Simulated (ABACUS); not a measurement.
A run of ABACUS 3.10.1 is set up as follows.

Contents of INPUT:

```
INPUT_PARAMETERS
suffix              SiC
calculation         nscf
basis_type          pw
pseudo_dir          ./
symmetry            -1
dft_functional      MGGA_X_M06_L+MGGA_C_M06_L
ecutwfc             95.0
pseudo_rcut         10
nspin               1
nbands              14
ks_solver           dav
smearing_method     fd
smearing_sigma      0.00367493
scf_thr             1e-08
scf_nmax            100
mixing_type         broyden
mixing_beta         0.7
mixing_tau          1
init_chg            file
pw_diag_thr         1e-07
out_band            1
kpar                4
```

Contents of STRU:

```
ATOMIC_SPECIES
Si 28.0850 Si_ONCV_PBE-1.2.upf
C 12.0110 C_ONCV_PBE-1.2.upf

LATTICE_CONSTANT
1.8897261246

LATTICE_VECTORS
0.0000000000 2.1790000000 2.1790000000
2.1790000000 0.0000000000 2.1790000000
2.1790000000 2.1790000000 0.0000000000

ATOMIC_POSITIONS
Direct

Si
0.0
1
0.0000000000 0.0000000000 0.0000000000 1 1 1

C
0.0
1
0.7500000000 0.7500000000 0.7500000000 1 1 1
```

File KPT:

```
K_POINTS
12
Line
0.00000000 0.00000000 0.00000000 10 // G
0.50000000 0.00000000 0.50000000 10 // X
0.50000000 0.25000000 0.75000000 10 // W
0.37500000 0.37500000 0.75000000 10 // K
0.00000000 0.00000000 0.00000000 10 // G
0.50000000 0.50000000 0.50000000 10 // L
0.62500000 0.25000000 0.62500000 10 // U
0.50000000 0.25000000 0.75000000 10 // W
0.50000000 0.50000000 0.50000000 10 // L
0.37500000 0.37500000 0.75000000 1 // K
0.62500000 0.25000000 0.62500000 10 // U
0.50000000 0.00000000 0.50000000 1 // X
```

Potentials or basis: SG15 ONCV 1.2 PBE, plane waves.

Launch:

```sh
$ OMP_NUM_THREADS=1 mpirun -np 4 abacus > log
```

What does it give for the band gap along the path?

1.70 eV, indirect (least direct gap 4.89 eV).

Levels at the corners of the path, in eV from the Fermi level:
```csv
point,band 2,band 3,band 4,band 5,band 6,band 7
Γ,-0.85,-0.85,-0.85,5.86,7.18,7.18
X,-8.69,-4.04,-4.04,0.85,4.02,14.33
W,-7.89,-5.86,-5.49,4.71,9.33,9.45
K,-8.15,-6.39,-3.44,2.66,7.50,11.92
Γ,-0.85,-0.85,-0.85,5.86,7.18,7.18
L,-9.45,-1.90,-1.90,5.17,7.10,7.10
U,-8.15,-6.39,-3.44,2.66,7.50,11.92
W,-7.89,-5.86,-5.49,4.71,9.33,9.45
L,-9.45,-1.90,-1.90,5.17,7.10,7.10
K,-8.15,-6.39,-3.44,2.66,7.50,11.92
U,-8.15,-6.39,-3.44,2.66,7.50,11.92
X,-8.69,-4.04,-4.04,0.85,4.02,14.33
```

Caveat: the density is read from an earlier self-consistent run, whose mesh may be coarse.

**The experiment to reproduce.**

From “Insight into the structural, elastic and electronic properties of a new orthorhombic 6O-SiC polytype”, 2020, pmc:7200658, for a bulk crystal of SiC: band gap 2.4 eV (indirect).

Against the measured gap of SiC, 2.4 eV (indirect; quoted in “Insight into the structural, elastic and electronic properties of a new orthorhombic 6O-SiC polytype”, 2020, pmc:7200658), the calculated 1.70 eV is off by -0.70 eV. The value is that of M06-L, without temperature or zero-point motion.

Timing: the ABACUS run behind this (2 atoms in its input, one SCF iteration) took 30 s of wall time on 4 MPI ranks of AMD EPYC 7R43 (Zen 3). The host was shared with other jobs, which can slow a run.
